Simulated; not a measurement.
EuSi (Cmcm), DFT, PBE, PAW with the program's default frozen-core files, scalar-relativistic.

Command: `dft run input.yaml --threads 2 --pin off --max-ram 6144MiB --backend cpu --events-out ev --progress --plain --runs-dir out`

```yaml
crystal:
  lattice:
    - [2.3018191081, -5.5467029939, 0.0]
    - [2.3018191081, 5.5467029939, 0.0]
    - [0.0, 0.0, 3.94654927]
  atoms:
    - { symbol: Eu, position: [0.14181147, 0.85818853, 0.75], spin: 6.7 }
    - { symbol: Eu, position: [0.85818853, 0.14181147, 0.25], spin: 6.7 }
    - { symbol: Si, position: [0.43492788, 0.56507212, 0.75] }
    - { symbol: Si, position: [0.56507212, 0.43492788, 0.25] }
magnetization:
  spin_polarized: true
kpoints:
  mp_grid: { grid: [6, 6, 7] }
scf:
  occupations: { method: tetrahedron }
hamiltonian:
  xc: pbe
  pseudopotentials: { kind: paw }
output:
  forces: true
  stress: true
  eigenvalues: true
  eigenstates:
    nscf_kmesh: { grid: [6, 6, 7] }
    top_band: c79
    magnetocrystalline_anisotropy: {}
```

Question: How does this run end?

Answer: The input was rejected before any iteration. The force-theorem output refuses tetrahedron occupations.
```
Error: output.eigenstates.magnetocrystalline_anisotropy with scf.occupations.method: tetrahedron|tetrahedron_uncorrected — the magnetisation that the coupling raises across the run's is a sum over pairs of states by fillings that are a function of the level alone, which those of the tetrahedra are not; fill the bands by a smearing, or drop magnetocrystalline_anisotropy
```

Cost: the run behind this (4 atoms in its input) lasted 0.02 s of wall time on 2 threads of Arm Neoverse V2. The host was shared, and the program was a development build.
